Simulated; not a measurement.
GdBr (P-3m1); free moments from the typed start.

```xyz
4
Lattice="3.8642 0.0000 0.0000 -1.9321 3.3465 0.0000 0.0000 0.0000 10.0733" Properties=species:S:1:pos:R:3 pbc="T T T"
Gd    1.9321    1.1155    8.6571
Gd    0.0000    2.2310    1.4162
Br    1.9321    1.1155    3.3430
Br    0.0000    2.2310    6.7303
```

The reference geometry is a structure from the Materials Project; nothing is relaxed.

Settings: PBE, 10×10×4 k mesh, Fermi–Dirac smearing of 0.08 eV. PAW means the program on its default frozen-core files. Site moments are integrated in spheres about the atoms. Start moments (μB): Gd1 7, Gd2 7.

Iteration by iteration:

| iteration | Harris–Foulkes energy less the last (meV) | density residual (eV) | M (μB) | ∫|m| (μB) |
| --- | --- | --- | --- | --- |
| 1 | -15022.556 | 2.3e+02 | 14.0707 | 14.2234 |
| 2 | -4606.507 | 4.5e+01 | 13.9432 | 14.1019 |
| 3 | -1849.772 | 1.4e+01 | 14.2313 | 14.2929 |
| 4 | -602.511 | 4.6e+00 | 14.7494 | 14.7741 |
| 5 | -66.122 | 6.2e-01 | 15.4114 | 15.4420 |
| 6 | 45.220 | 6.2e-02 | 15.6420 | 15.6911 |
| 7 | 9.962 | 3.0e-02 | 15.5972 | 15.6454 |
| 8 | -0.058 | 1.7e-02 | 15.5608 | 15.6058 |
| 9 | -0.595 | 4.7e-03 | 15.5524 | 15.5955 |
| 10 | -0.079 | 5.7e-04 | 15.5531 | 15.5956 |
| 11 | 0.002 | 4.8e-05 | 15.5512 | 15.5934 |
| 12 | 0.003 | 5.2e-06 | 15.5503 | 15.5924 |
| 13 | 0.000 | 6.2e-07 | 15.5500 | 15.5921 |
| 14 | 0.000 | 5.2e-08 | 15.5501 | 15.5922 |
| 15 | 0.000 | 6.5e-09 | 15.5500 | 15.5921 |

Site moments (μB): Gd1 7.16, Gd2 7.16, Br3 0.01, Br4 0.01. Cell moment 15.55 μB.

Without U a semilocal functional puts the f levels too near the Fermi level, which can change moments and the order of magnetic states; site and cell moments are spin moments. Spin–orbit coupling is left out although heavy atoms are present. With open f shells a run can end in a state that isn't the lowest. The magnetic state is the one that this cell and start allow. It needn't be the compound's measured order, which may need a larger cell or be absent.

The run behind this (4 atoms in its input) took 38 s (wall time) on 2 threads of Arm Neoverse V2, with a peak memory of 0.65 GiB. Launch command: `dft run input.yaml --threads 2 --pin off --max-ram 6144MiB --backend cpu --events-out ev --progress --plain --runs-dir out`. The host was shared with other jobs. The program was a development build.
